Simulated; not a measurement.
A run of the program is set up as follows.

Contents of input.yaml:

```yaml
crystal:
  lattice:
    - [0.0, 2.9305, 2.9305]
    - [2.9305, 0.0, 2.9305]
    - [2.9305, 2.9305, 0.0]
  atoms:
    - { symbol: In, position: [0.0, 0.0, 0.0] }
    - { symbol: P, position: [0.75, 0.75, 0.75] }
kpoints:
  mp_grid: { grid: [8, 8, 8] }
scf:
  occupations: { method: fermi_dirac, width: 0.05 }
hamiltonian:
  xc: pbesol
  pseudopotentials: { kind: all_electron, lapw: { basis_error: 0.001 } }
output:
  forces: true
  stress: true
relax:
  f_tol: 0.02
  max_steps: 60
  cell: { p_target: 20 }
```

Potentials or basis: all-electron LAPW, scalar-relativistic.

Run with:

```sh
$ dft run input.yaml --threads 1 --pin off --max-ram 3072MiB --backend cpu --events-out ev --progress --plain --runs-dir out
```

**Question.** What does it give for the band gap on the k mesh?

**Answer.** 1.26 eV.

**Question.** Estimate the relaxed volume.

**Answer.** 20.93 Å³/atom.

**Question.** What does it give for the relaxed cell?

**Answer.** a = 3.897 Å, b = 3.897 Å, c = 3.897 Å, α = 60.00°, β = 60.00°, γ = 60.00°.

Final structure:
```cif
data_structure
_symmetry_space_group_name_H-M 'P 1'
_symmetry_Int_Tables_number 1
_cell_length_a 3.8974
_cell_length_b 3.8974
_cell_length_c 3.8974
_cell_angle_alpha 60.000
_cell_angle_beta 60.000
_cell_angle_gamma 60.000
_cell_volume 41.86
loop_
_atom_site_label
_atom_site_type_symbol
_atom_site_fract_x
_atom_site_fract_y
_atom_site_fract_z
_atom_site_occupancy
In1 In 0.00000 0.00000 0.00000 1
P1 P 0.75000 0.75000 0.75000 1
```

Caveat: the volume moved by over 15 %; spin-orbit coupling is left out, which moves the levels of the heavy elements. A k mesh can miss the band edges.

Time and hardware: the PBEsol cell relaxation behind this (2 atoms in its input) took 38 s (wall time) on one thread of Arm Neoverse V2, with a peak memory of 0.28 GiB. The host was shared with other jobs. The program was a development build.
